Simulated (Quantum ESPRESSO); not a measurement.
NiPt under changes of volume

One of the cells (13.139 Å³/atom); the others are scaled copies at fixed shape and fractional positions:

```
CELL_PARAMETERS angstrom
2.70994 0.00000 0.00000
0.00000 2.70994 0.00000
0.00000 0.00000 3.57832
ATOMIC_POSITIONS crystal
Pt 0.00000 0.00000 0.00000
Ni 0.50000 0.50000 0.50000
```

The cell comes from a database or a generator and needn't be the stable form of this composition.

| Property | Result |
| --- | --- |
| Program | Quantum ESPRESSO 7.5 |
| Functional | LDA |
| Potentials or basis | GBRV 1.5 LDA |
| Cutoff | 612 eV |
| Density cutoff | 4898 eV |
| k mesh | 10 × 10 × 8 |
| Occupations | fermi-dirac, width 0.05 eV |
| Spin | collinear spin, ferromagnetic start |
| Starting moments | [0.0, 1.0] μB |

```csv
volume (Å³/atom),energy over the lowest point (meV/atom),pressure (GPa),moment (μB per cell)
12.351,?,?,?
12.614,0.00,-2.7,0.95
12.876,7.66,-7.7,1.01
13.139,23.21,-12.2,1.06
13.402,45.86,-16.2,1.08
13.665,74.70,-19.7,1.10
13.928,109.02,-22.8,1.12
```

Question: What does the run at 12.351 Å³/atom give?

Answer: Energy over the lowest point 1.17 meV/atom; pressure 2.9 GPa; moment 0.83 μB per cell.

Worked out: A Birch-Murnaghan fit of order 3 (a polynomial in V^(-2/3)) to the other rows has its minimum at 12.52 Å³/atom, just outside them, with B0 = V·E''(V) = 272 GPa and B' = 4.8 at fixed shape and positions, which overstates the stiffness. It gives 1.30 meV/atom at 12.351 Å³/atom, against the run's 1.17, and -dE/dV = 3.8 GPa, against 2.9. A parabola through the other rows of the moment, of slope 0.276 μB per Å³/atom there, extrapolates to 0.89 μB, against the run's 0.83.

Energies are extrapolated to zero smearing.

Run times: 7 timed runs behind this (LDA single point; inputs of 2 atoms) needed 2.1 to 3.5 min of wall time each (median 2.4 min), on 2 MPI ranks of Intel Xeon at 2.5 GHz (Skylake/Cascade Lake). Launch command: `OMP_NUM_THREADS=1 mpirun -n 2 pw.x -nk 2 -in pw.in > pw.out`. The hosts were shared with other jobs.
